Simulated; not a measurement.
The cell is a 16-atom cell of LaTl9Te6 (I4/m) from a materials database; cell and atoms were relaxed with r2SCAN+rVV10. It is tetragonal, I4/m (No. 87); a = 8.939 Å, c = 13.246 Å in the conventional setting, 33.07 Å³ an atom. Around La lie 6 Te at 3.21–3.26 Å; around Tl lie 5 Te at 3.22–3.73 Å; around Tl lie 6 Te at 3.42–3.44 Å; around Te lie 7 Tl at 3.22–3.53 Å and 1 La at 3.26 Å; around Te lie 1 La at 3.21 Å and 9 Tl at 3.42–3.73 Å.

```yaml
crystal:
  lattice:
    - [-4.46947, 4.46947, 6.62284]
    - [4.46947, -4.46947, 6.62284]
    - [4.46947, 4.46947, -6.62284]
  atoms:
    - { symbol: La, position: [0.00000, 0.00000, 0.00000] }
    - { symbol: Tl, position: [0.79374, 0.99994, 0.47385] }
    - { symbol: Tl, position: [0.52609, 0.31989, 0.52615] }
    - { symbol: Tl, position: [0.31989, 0.79374, 0.79381] }
    - { symbol: Tl, position: [0.99994, 0.52609, 0.20619] }
    - { symbol: Tl, position: [0.20626, 0.00006, 0.52615] }
    - { symbol: Tl, position: [0.47391, 0.68011, 0.47385] }
    - { symbol: Tl, position: [0.68011, 0.20626, 0.20619] }
    - { symbol: Tl, position: [0.00006, 0.47391, 0.79381] }
    - { symbol: Tl, position: [0.50000, 0.50000, 0.00000] }
    - { symbol: Te, position: [0.84574, 0.66958, 0.51532] }
    - { symbol: Te, position: [0.15426, 0.33042, 0.48468] }
    - { symbol: Te, position: [0.33042, 0.84574, 0.17616] }
    - { symbol: Te, position: [0.66958, 0.15426, 0.82384] }
    - { symbol: Te, position: [0.75802, 0.75802, 0.00000] }
    - { symbol: Te, position: [0.24198, 0.24198, 0.00000] }
```

4 runs of a plane-wave code on this cell differ in the functional (and in the settings that go with it). Levels are in eV from each run's valence top; v1 is the last filled band, c1 the first empty one.

Run A, mean stress +1.0 GPa (compression positive):
```
point     v4     v3     v2     v1    c1    c2
    Γ  -0.96  -0.94  -0.94   0.00  1.81  2.06
    X  -1.46  -0.99  -0.92  -0.73  1.85  2.14
    P  -1.10  -0.60  -0.60  -0.39  2.24  2.34
    N  -1.15  -0.98  -0.90  -0.57  1.90  2.15
    M  -1.04  -1.04  -0.40  -0.40  1.41  2.41
    S  -1.17  -0.97  -0.50  -0.47  2.01  2.23
```

Run B, mean stress +1.0 GPa (compression positive):
```
point     v4     v3     v2     v1    c1    c2
    Γ  -0.94  -0.91  -0.91   0.00  1.20  1.46
    X  -1.44  -0.97  -0.91  -0.72  1.24  1.55
    P  -1.11  -0.65  -0.65  -0.44  1.67  1.78
    N  -1.13  -0.96  -0.88  -0.56  1.29  1.55
    M  -1.02  -1.02  -0.40  -0.40  0.82  1.80
    S  -1.16  -0.97  -0.54  -0.49  1.42  1.65
```

Run C, mean stress +1.4 GPa (compression positive):
```
point     v4     v3     v2     v1    c1    c2
    Γ  -0.76  -0.75  -0.75   0.00  0.87  1.12
    X  -1.20  -0.80  -0.77  -0.59  0.92  1.19
    P  -0.93  -0.51  -0.51  -0.32  1.30  1.35
    N  -0.94  -0.83  -0.75  -0.44  0.98  1.18
    M  -0.82  -0.82  -0.31  -0.31  0.53  1.44
    S  -0.98  -0.78  -0.44  -0.39  1.09  1.27
```

Run D, mean stress +1.0 GPa (compression positive):
```
point     v4     v3     v2     v1    c1    c2
    Γ  -0.81  -0.79  -0.79   0.00  1.14  1.43
    X  -1.26  -0.81  -0.80  -0.60  1.17  1.45
    P  -0.98  -0.53  -0.53  -0.33  1.56  1.62
    N  -0.98  -0.85  -0.78  -0.44  1.24  1.45
    M  -0.87  -0.87  -0.33  -0.33  0.77  1.69
    S  -1.00  -0.82  -0.45  -0.41  1.33  1.54
```

Q: Match the runs to PBE, r2SCAN, HSE06, PBE0.

A: A is PBE0, B is HSE06, C is PBE, D is r2SCAN. In order of the gap: PBE 0.47, r2SCAN 0.73, HSE06 0.77, PBE0 1.28 eV.

The values are computed, spin-unpolarised, and not measurements.

Spin-orbit coupling is left out; in compounds of Pb, Bi, Tl or Hg it can lower a gap by up to about 1 eV, split its edges or invert the bands.

The stress of a hybrid is loosely converged in these runs.

The meshes of the hybrids are coarse, so their gaps aren't converged to the digits shown.

Cost: 6 timed runs behind this (inputs of 16 atoms) needed 6 s to 1.7 min of wall time each (median 18 s), on one NVIDIA H100 GPU, with 2 threads of AMD EPYC 7R13 (Zen 3). For example: r2SCAN single point, 6 s; PBE band structure, 6.7 s; r2SCAN+rVV10 relaxation, 22 s; PBE0 single point, 1.7 min; HSE06 single point, 1.7 min. The times give a sense of scale, and aren't a controlled comparison. The hosts were shared, and the program was a development build.
